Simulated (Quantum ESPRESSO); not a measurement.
# MoPt (P-6m2) in Quantum ESPRESSO: settings compared, part 3 of 4

Quantum ESPRESSO 7.5. Earlier steps stand in the parts before.

### 4 Phonons, PBE

pw.in

```
&CONTROL
  calculation = 'scf'
  prefix = 'pwscf'
  outdir = './tmp'
  pseudo_dir = './pseudo'
  tprnfor = .true.
  tstress = .true.
  disk_io = 'low'
/
&SYSTEM
  ibrav = 0
  nat = 2
  ntyp = 2
  ecutwfc = 45
  ecutrho = 360
  nbnd = 22
  occupations = 'smearing'
  smearing = 'mv'
  degauss = 0.01469973
/
&ELECTRONS
  conv_thr = 4d-10
  electron_maxstep = 120
  mixing_beta = 0.5
/
ATOMIC_SPECIES
Pt   195.0840 pt_pbe_v1.4.uspp.F.UPF
Mo    95.9500 mo_pbe_v1.uspp.F.UPF
CELL_PARAMETERS angstrom
   2.8214747274    0.0000000000    0.0000000000
  -1.4107373637    2.4434687900    0.0000000000
   0.0000000000    0.0000000000    4.5270880000
ATOMIC_POSITIONS crystal
Pt     0.3333333333    0.6666666667    0.5000000000
Mo     0.6666666667    0.3333333333    0.0000000000
K_POINTS automatic
9 9 5 0 0 0
```

relax.in

```
&CONTROL
  calculation = 'vc-relax'
  prefix = 'pwscf'
  outdir = './tmp'
  pseudo_dir = './pseudo'
  tprnfor = .true.
  tstress = .true.
  disk_io = 'low'
  nstep = 40
  forc_conv_thr = 0.0001
  etot_conv_thr = 1d-06
/
&SYSTEM
  ibrav = 0
  nat = 2
  ntyp = 2
  ecutwfc = 45
  ecutrho = 360
  nbnd = 22
  occupations = 'smearing'
  smearing = 'mv'
  degauss = 0.01469973
/
&ELECTRONS
  conv_thr = 4d-10
  electron_maxstep = 120
  mixing_beta = 0.5
/
&IONS
  ion_dynamics = 'bfgs'
/
&CELL
  cell_dynamics = 'bfgs'
  press = 0
  press_conv_thr = 0.2
/
ATOMIC_SPECIES
Pt   195.0840 pt_pbe_v1.4.uspp.F.UPF
Mo    95.9500 mo_pbe_v1.uspp.F.UPF
CELL_PARAMETERS angstrom
   2.8214747274    0.0000000000    0.0000000000
  -1.4107373637    2.4434687900    0.0000000000
   0.0000000000    0.0000000000    4.5270880000
ATOMIC_POSITIONS crystal
Pt     0.3333333333    0.6666666667    0.5000000000
Mo     0.6666666667    0.3333333333    0.0000000000
K_POINTS automatic
9 9 5 0 0 0
```

scf2.in

```
&CONTROL
  calculation = 'scf'
  prefix = 'pwscf'
  outdir = './tmp'
  pseudo_dir = './pseudo'
  tprnfor = .true.
  tstress = .true.
  disk_io = 'low'
/
&SYSTEM
  ibrav = 0
  nat = 2
  ntyp = 2
  ecutwfc = 45
  ecutrho = 360
  nbnd = 22
  occupations = 'smearing'
  smearing = 'mv'
  degauss = 0.01469973
/
&ELECTRONS
  conv_thr = 1d-13
  electron_maxstep = 120
  mixing_beta = 0.5
  startingpot = 'file'
  startingwfc = 'file'
/
ATOMIC_SPECIES
Pt   195.0840 pt_pbe_v1.4.uspp.F.UPF
Mo    95.9500 mo_pbe_v1.uspp.F.UPF
CELL_PARAMETERS angstrom
   2.8118856949    0.0000000000    0.0000000000
  -1.4059428474    2.4351644442    0.0000000000
   0.0000000000    0.0000000000    4.5110681522
ATOMIC_POSITIONS crystal
Pt     0.3333333333    0.6666666667    0.5000000000
Mo     0.6666666667    0.3333333333    0.0000000000
K_POINTS automatic
9 9 5 0 0 0
```

ph.in

```
phonons of MoPt
&INPUTPH
  prefix = 'pwscf'
  outdir = './tmp'
  tr2_ph = 1d-16
  fildyn = 'dyn'
  niter_ph = 60
  alpha_mix(1) = 0.4
/
0.0000000000 0.0000000000 0.0000000000
```

dynmat.in

```
&INPUT
  fildyn = 'dyn'
  asr = 'crystal'
  filout = 'dynmat.disp'
  fileig = 'dynmat.eig'
/
```

Potentials or basis: GBRV 1.5 PBE.

The run is started by

```
> OMP_NUM_THREADS=1 pw.x -in pw.in > pw.out
> OMP_NUM_THREADS=1 pw.x -in relax.in > relax.out
> OMP_NUM_THREADS=1 pw.x -in scf2.in > scf2.out
> OMP_NUM_THREADS=1 ph.x -in ph.in > ph.out
> OMP_NUM_THREADS=1 dynmat.x -in dynmat.in > dynmat.out
```

pw.out:

```text
This program is part of the open-source Quantum ESPRESSO suite
     for quantum simulation of materials; please cite
[... 9 lines left out ...]
     --------------------
     sticks:   dense  smooth     PW     G-vecs:    dense   smooth      PW
     Sum         703     361    109                24237     8593    1545

     Using Slab Decomposition

     bravais-lattice index     =            0
     lattice parameter (alat)  =       5.3318  a.u.
     unit-cell volume          =     210.6195 (a.u.)^3
     number of atoms/cell      =            2
     number of atomic types    =            2
     number of electrons       =        30.00
     number of Kohn-Sham states=           22
     kinetic-energy cutoff     =      45.0000  Ry
     charge density cutoff     =     360.0000  Ry
     scf convergence threshold =      4.0E-10
     mixing beta               =       0.5000
     number of iterations used =            8  plain     mixing
     Exchange-correlation= SLA  PW   PBE  PBE
                           (   1   4   3   4   0   0   0)

     celldm(1)=   5.331815  celldm(2)=   0.000000  celldm(3)=   0.000000
     celldm(4)=   0.000000  celldm(5)=   0.000000  celldm(6)=   0.000000

     crystal axes: (cart. coord. in units of alat)
               a(1) = (   1.000000   0.000000   0.000000 )
               a(2) = (  -0.500000   0.866025   0.000000 )
               a(3) = (   0.000000   0.000000   1.604511 )

     reciprocal axes: (cart. coord. in units 2 pi/alat)
               b(1) = (  1.000000  0.577350 -0.000000 )
[... 85 lines left out ...]

     Check: negative core charge=   -0.000001

     Initial potential from superposition of free atoms

     starting charge      29.4989, renormalised to      30.0000

     negative rho (up, down):  1.831E-01 0.000E+00
     Starting wfcs are   25 randomized atomic wfcs

     Self-consistent Calculation

     iteration #  1     ecut=    45.00 Ry     beta= 0.50
     Davidson diagonalization with overlap
     ethr =  1.00E-02,  avg # of iterations =  4.2

     negative rho (up, down):  1.677E-01 0.000E+00
[... 103 lines left out ...]
     iteration # 13     ecut=    45.00 Ry     beta= 0.50
     Davidson diagonalization with overlap
     ethr =  5.60E-12,  avg # of iterations =  2.2

     negative rho (up, down):  1.729E-01 0.000E+00

     End of self-consistent calculation

          k = 0.0000 0.0000 0.0000 (  1087 PWs)   bands (ev):

   -39.4949 -31.7018 -31.3422 -31.3422 -13.6660 -12.9483 -12.9483  12.4896
    15.3799  17.9586  17.9586  19.2492  19.3295  19.3295  21.0150  21.0150
    21.9996  23.7825  23.7825  30.0363  35.1443  37.2562
[... 207 lines left out ...]
   -39.3237 -31.6574 -31.5513 -31.5485 -13.6535 -13.6522 -13.5029  16.5481
    16.6733  16.8449  17.3263  17.6535  20.0421  20.6401  21.2513  21.9231
    23.7621  28.0452  28.3396  30.2391  30.8999  32.4750

     the Fermi energy is    21.5986 ev

!    total energy              =    -350.05893477 Ry
     estimated scf accuracy    <          3.2E-11 Ry
     smearing contrib. (-TS)   =       0.00049329 Ry
     internal energy E=F+TS    =    -350.05942806 Ry

     The total energy is F=E-TS. E is the sum of the following terms:
     one-electron contribution =     -41.71628591 Ry
     hartree contribution      =      43.58074550 Ry
     xc contribution           =     -76.23637504 Ry
     ewald contribution        =    -275.68751261 Ry

     convergence has been achieved in  13 iterations

     negative rho (up, down):  1.729E-01 0.000E+00

     Forces acting on atoms (cartesian axes, Ry/au):

     atom    1 type  1   force =     0.00000000    0.00000000    0.00000000
     atom    2 type  2   force =     0.00000000    0.00000000    0.00000000

     Total force =     0.000000     Total SCF correction =     0.000000

     Computing stress (Cartesian axis) and pressure

     negative rho (up, down):  1.729E-01 0.000E+00
          total   stress  (Ry/bohr**3)                   (kbar)     P=      -27.35
  -0.00018072  -0.00000000   0.00000000          -26.58       -0.00        0.00
   0.00000000  -0.00018072  -0.00000000            0.00      -26.58       -0.00
   0.00000000  -0.00000000  -0.00019640            0.00       -0.00      -28.89

=------------------------------------------------------------------------------=
   JOB DONE.
=------------------------------------------------------------------------------=
```

relax.out:

```text
This program is part of the open-source Quantum ESPRESSO suite
     for quantum simulation of materials; please cite
[... 9 lines left out ...]
     --------------------
     sticks:   dense  smooth     PW     G-vecs:    dense   smooth      PW
     Sum         703     361    109                24237     8593    1545
[... 2059 lines left out ...]
  -0.00000188   0.00000000   0.00000000           -0.28        0.00        0.00
   0.00000000  -0.00000188   0.00000000            0.00       -0.28        0.00
   0.00000000  -0.00000000  -0.00000073            0.00       -0.00       -0.11

=------------------------------------------------------------------------------=
   JOB DONE.
=------------------------------------------------------------------------------=
```

It took 5.1 min on 1 thread of Arm Neoverse V2, shared host; peak memory 0.13 GiB.

Results:

```yaml
Free_energy: -4762.7961 eV
Relaxed_volume: 15.44 Å³/atom
Relaxed_cell: a = 2.812 Å, b = 2.812 Å, c = 4.511 Å, α = 90.00°, β = 90.00°, γ = 120.00°
Space_group_after_relaxing_to_0.05_Å: P-6m2 (No. 187)
Pressure_after_relaxing: 0.0 GPa
Band_gap_on_the_k_mesh: none (metal or under the smearing width)
Highest_phonon_frequency_at_Γ: 207 cm⁻¹
```

The path:
| step | energy change (eV) | largest force (eV/Å) | pressure (GPa) | volume (Å³) |
| --- | --- | --- | --- | --- |
| 1 | 0.0000 | 0.0000 | -2.74 | 31.21 |
| 2 | -0.0024 | 0.0000 | 0.99 | 30.78 |
| 3 | -0.0028 | 0.0000 | -0.02 | 30.89 |
| 4 | -0.0028 | 0.0000 | 0.00 | 30.89 |

Final structure:
```
Pt Mo
1.0
     2.81189    0.00000    0.00000
    -1.40594    2.43516    0.00000
     0.00000    0.00000    4.51107
Pt Mo
1 1
Direct
  0.33333 0.66667 0.50000
  0.66667 0.33333 0.00000
```

Phonon frequencies in cm⁻¹ (negative: imaginary):
```
              q point           frequencies
(0.000, 0.000, 0.000)  -2 -2 -1 151 151 207
```

Optical modes at Γ, degenerate ones joined:
```
cm⁻¹  components  symmetry     active in
 151           2        E'  IR and Raman
 207           1      A''2            IR
```

Caveat: the mesh is thin for the phonons of a metal.

(Continued in part 4 of 4.)
